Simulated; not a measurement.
# SnPd3: frozen-core PAW against all-electron methods

```yaml
crystal:
  lattice:
    - [3.96700, 0.00000, 0.00000]
    - [0.00000, 3.96700, 0.00000]
    - [0.00000, 0.00000, 3.96700]
  atoms:
    - { symbol: Sn, position: [0.00000, 0.00000, 0.00000] }
    - { symbol: Pd, position: [0.50000, 0.50000, 0.00000] }
    - { symbol: Pd, position: [0.00000, 0.50000, 0.50000] }
    - { symbol: Pd, position: [0.50000, 0.00000, 0.50000] }
```

Atom numbers follow the list: Sn1, Pd2, Pd3, Pd4.

The cell is COD entry 9004160, as deposited and not checked against the literature; nothing was relaxed.

Spin polarisation is left out, and whether a magnetic state lies lower isn't shown here.

Spin–orbit coupling is left out, though it moves levels of the heavy atoms by tenths of an eV or more.

Methods: DFT, PBEsol, PAW with the program's default frozen-core files, scalar-relativistic; DFT, PBEsol, all-electron PAW with datasets made for the crystal, scalar-relativistic; DFT, PBEsol, all-electron LAPW, scalar-relativistic.

For PAW: a Γ-centred 8×8×8 k mesh, Fermi–Dirac smearing of 0.05 eV, cutoff 420 eV, no spin polarisation; the PAW files were made with PBE, and the program remakes their frozen cores for this functional. The crystal-made all-electron datasets (AE datasets) take a cutoff of 260 eV at this cell. LAPW targets a basis error of 1 meV/atom. The runs share mesh, smearing and spin set-up. Plane-wave (PAW) pressures include the program's estimate of the Pulay term.

Stress and pressure are positive in compression.

No spin–orbit coupling: at heavy atoms the gradients can be off by tens of per cent for that reason.

In a metal, gradients converge slowly with the k mesh: the values move by tens of per cent from one mesh to another, at times in sign, so only the comparison on one mesh counts.

Levels count from the Fermi level.

```
                                               quantity     PAW  AE datasets    LAPW
                                         pressure (GPa)    0.99         0.95    0.94
                         highest filled level at Γ (eV)  -0.061       -0.062  -0.062
                           lowest empty level at Γ (eV)   4.181        4.182   4.182
                         highest filled level at X (eV)  -0.059       -0.059  -0.059
                           lowest empty level at X (eV)   4.076        4.080   4.080
largest principal field gradient Vzz at Pd2 (10²¹ V/m²)   -8.33        -8.34       –
```

PAW's pressure differs from the LAPW value by +0.04 GPa.

Timing: 3 timed runs behind this (inputs of 4 atoms) took 31 s to 1.8 min of wall time each, on one thread of Arm Neoverse V1. Launch command: `dft run input.yaml --threads 1 --pin off --max-ram 4096MiB --backend cpu --events-out ev --progress --plain --runs-dir out`. The hosts were shared with other jobs. The program was a development build.
